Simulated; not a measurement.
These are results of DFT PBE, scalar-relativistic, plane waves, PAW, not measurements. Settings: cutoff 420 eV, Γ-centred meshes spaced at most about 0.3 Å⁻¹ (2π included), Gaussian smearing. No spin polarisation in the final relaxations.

The zero of energy is the elements' standard structures at the same level (O₂ as a molecule); no fitted shifts are applied.

A relaxed structure of BaZrO3 has 15.09 Å³/atom, −3.283 eV/atom against the elements, a gap of 3.23 eV on its mesh:

```cif
data_structure
_symmetry_space_group_name_H-M 'I4/mcm'
_symmetry_Int_Tables_number 140
_cell_length_a 5.9709
_cell_length_b 5.9709
_cell_length_c 8.4637
_cell_angle_alpha 90.000
_cell_angle_beta 90.000
_cell_angle_gamma 90.000
_cell_volume 301.74
loop_
_atom_site_label
_atom_site_type_symbol
_atom_site_symmetry_multiplicity
_atom_site_Wyckoff_symbol
_atom_site_fract_x
_atom_site_fract_y
_atom_site_fract_z
_atom_site_occupancy
Ba1 Ba 4 b 0.00000 0.50000 0.25000 1
Zr1 Zr 4 c 0.00000 0.00000 0.00000 1
O1 O 4 a 0.50000 0.50000 0.25000 1
O2 O 8 h 0.23282 0.73282 0.50000 1
```

Question: Predict cell, energy and gap of SrZrO3 with the same space group and Wyckoff sites.

Answer: SrZrO3 has a = 5.809 Å, c = 8.396 Å: 14.17 Å³/atom, −3.278 eV/atom against the elements, a gap of 3.66 eV on its mesh. The volume per atom changes by -6.1 % and the formation energy by +0.005 eV/atom (from unrounded values). The gap widens by 0.43 eV. Covalent radii: Ba 2.15 Å, Sr 1.95 Å; electronegativities 0.89 and 0.95. The cell follows the size of the atom. Sr has 4 O at 2.63 Å, 4 O at 2.90 Å, 4 O at 3.29 Å and 8 Zr at 3.58 Å; Zr has 6 O at 2.10–2.11 Å and 8 Sr at 3.58 Å; around O on a site of symmetry m2m lie 2 Zr at 2.11 Å and 2 Sr at 2.63 Å; around O on a site of symmetry 422 lie 2 Zr at 2.10 Å and 4 Sr at 2.90 Å.

```xyz
10
Lattice="-2.9047 2.9047 4.1982 2.9047 -2.9047 4.1982 2.9047 2.9047 -4.1982" Properties=species:S:1:pos:R:3 pbc="T T T"
Sr    0.0000    2.9047    2.0991
Sr    2.9047    0.0000    2.0991
Zr    0.0000    0.0000    0.0000
Zr    0.0000    0.0000    4.1982
O     4.0219    1.1172    0.0000
O     1.7875    1.1172    4.1982
O     1.1172    1.7875    0.0000
O    -1.1172    1.7875    4.1982
O     0.0000    0.0000    2.0991
O     0.0000    0.0000    6.2973
```

The two cells were relaxed from separate starts that ended on the same group and sites; both derive from database cells. Kohn–Sham gaps at this level usually fall short of measured ones.

Run times: of two of the runs behind this (PBE cell relaxation; inputs of 10 atoms), the shorter needed 59 s of wall time and the longer 2.5 min, on one thread of Arm Neoverse V2 or Intel Xeon 6975P-C (Granite Rapids). Launch command: `dft run input.yaml --threads 1 --pin off --max-ram 2560MiB --backend cpu --events-out ev --progress --plain --runs-dir out`. The hosts were shared, so the times are rough. The program was a development build.
